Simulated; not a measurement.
## Electric field gradients in Ti₅Ge₃

The cell is a computed structure from the Materials Project (it need not be an observed phase).

Space group P6_3/mcm (No. 193); a = 7.5496, c = 5.1989 Å, γ = 120.00°.

```csv
site,Wyckoff,site symmetry,x,y,z
Ti1,6g,m2m,0.0000,0.7492,0.7500
Ti4,4d,3.2,0.3333,0.6667,0.5000
Ge,6g,m2m,0.6107,0.6107,0.7500
```

One atom of each set is listed.

All values are calculated (DFT, r2SCAN, plane waves and PAW, scalar-relativistic, 500 eV cutoff, Γ-centred 5×5×7 k-points, Fermi–Dirac smearing 0.05 eV), not measured.

V_zz is the principal component of the electric field gradient with the largest magnitude, η = (V_xx − V_yy)/V_zz and C_Q = eQV_zz/h.

⁴⁷Ti: I = 5/2, Q = 302.0 mb; ⁷³Ge: I = 9/2, Q = -196.0 mb. Quadrupole moments are those of Pyykkö's year-2017 table.

**Question.** Which values are expected at the nuclei?

**Answer.** 

| site | atoms | first shell | V_xx, V_yy, V_zz (10²¹ V/m²) | η | C_Q (MHz) |
| --- | --- | --- | --- | --- | --- |
| Ti1 | 6 | 5 Ge at 2.58–2.80 Å, 10 Ti at 3.16–3.28 Å | 1.67, 2.11, -3.77 | 0.12 | -27.5 |
| Ti4 | 4 | 8 Ti at 2.60–3.16 Å, 6 Ge at 2.67 Å | 0.72, 0.72, -1.44 | 0.00 | -10.5 |
| Ge | 6 | 9 Ti at 2.58–2.80 Å, 2 Ge at 3.09 Å | -1.25, -6.57, 7.81 | 0.68 | -37.0 |

An axis of threefold or higher order runs through Ti4, so V_zz lies along it and η is zero.

The run finds no gap above 0.1 eV (a metal, or nearly one), so the gradients can move by 10 % or more with the k-mesh.

The run took 1.7 min of wall time (1.7 min of CPU time) and 1.5 GiB at its peak, on 1 thread of Intel Xeon Platinum 8259CL CPU @ 2.50GHz (Skylake/Cascade Lake) (x86_64; 32 cores open to the job, memory cap 2.5 GiB, no GPU), a shared host with a load of 0.6 a core.
